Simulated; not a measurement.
**Where the states of MnF$_{3}$ lie**

```cif
data_structure
_symmetry_space_group_name_H-M 'P 1'
_symmetry_Int_Tables_number 1
_cell_length_a 5.1150
_cell_length_b 5.1150
_cell_length_c 5.4932
_cell_angle_alpha 120.280
_cell_angle_beta 120.280
_cell_angle_gamma 58.994
_cell_volume 100.41
loop_
_atom_site_label
_atom_site_type_symbol
_atom_site_fract_x
_atom_site_fract_y
_atom_site_fract_z
_atom_site_occupancy
Mn1 Mn 0.00000 0.50000 0.50000 1
Mn2 Mn 0.50000 0.00000 0.00000 1
F1 F 0.84000 0.76800 0.23200 1
F2 F 0.23200 0.16000 0.26800 1
F3 F 0.16000 0.23200 0.76800 1
F4 F 0.76800 0.84000 0.73200 1
F5 F 0.63300 0.36700 0.25000 1
F6 F 0.36700 0.63300 0.75000 1
```

The runs use the primitive cell with vectors (4.452, -2.518, 0.000), (4.452, 2.518, 0.000), (-3.182, 0.000, 4.478) Å, to which the k mesh refers.

The geometry is COD entry 2310706, unchecked; take it as a test cell.

Semilocal functionals without U often leave such compounds metallic or with too small a gap, and the real magnetic order may differ.

Other magnetic orders may lie lower; this is the state that the run reached.

These are results of DFT, PBEsol, all-electron LAPW, scalar-relativistic, not measurements.

Numerical set-up: a Γ-centred 8×8×7 k mesh, Fermi–Dirac smearing of 0.05 eV, basis error target 1 meV/atom, spin-polarised from start moments Mn1 4, Mn2 4 μB, ending with a cell moment of 8.00 μB.

Question: Which of the resolved shells contributes most within 0.3 eV of the Fermi level?

Answer: Mn 3d, with 67 % of all states there; F 2p follows with 28 %.

Question: Where is the centre of the filled Mn 3d states between -14 eV and the top of the filled states?

Answer: -3.33 eV from the Fermi level.

Question: Tabulate the density of states.

Answer: States per eV and cell, averaged over 0.6 eV, from -5.8 to 3.6 eV, with energies (bin centres) from the Fermi level; empty bins are left out. The partial columns, the largest 4 alone, are projections on Löwdin-orthogonalised atomic shells (those that the program's projection atoms carry: the occupied ones and, for some elements, an empty d or f shell; other empty shells have no column), summed over atoms of an element and both spins. Weights on diffuse s and p shells depend on that basis and aren't pure angular character.
```tsv
E (eV)	spin-up	spin-down	F 2p	Mn 3d	F 2s	Mn 4s
-5.6	2.83	5.17	6.84	1.05	0.02	0.03
-5.0	3.50	2.71	5.12	1.02	0.02	0.02
-4.4	4.48	4.42	8.14	0.67	0.03	0.02
-3.8	6.52	8.23	14.23	0.43	0.02	0.01
-3.2	0.00	1.51	1.48	0.02	0.00	0.00
-2.6	0.71	0.00	0.12	0.58	0.00	0.00
-2.0	5.86	0.00	1.42	4.35	0.03	0.02
-1.4	3.43	0.00	1.06	2.33	0.01	0.01
-0.8	2.38	0.00	0.61	1.68	0.05	0.01
-0.2	0.99	0.00	0.27	0.68	0.02	0.01
0.4	0.98	0.00	0.28	0.63	0.03	0.02
1.0	1.14	0.44	0.39	1.14	0.02	0.01
1.6	1.18	7.07	0.96	7.18	0.05	0.02
2.2	0.00	3.83	0.45	3.30	0.04	0.01
2.8	0.00	2.71	0.37	2.20	0.07	0.04
3.4	0.00	1.50	0.30	1.12	0.03	0.03
```

Time and hardware: the run behind this (8 atoms in its input) took 3.2 min on 4 threads of Intel Xeon 6975P-C (Granite Rapids), with a peak memory of 3.8 GiB. The command was `dft run input.yaml --threads 4 --pin off --max-ram 16384MiB --backend cpu --events-out ev --progress --plain --runs-dir out`. The host was shared with other jobs. The program was a development build.
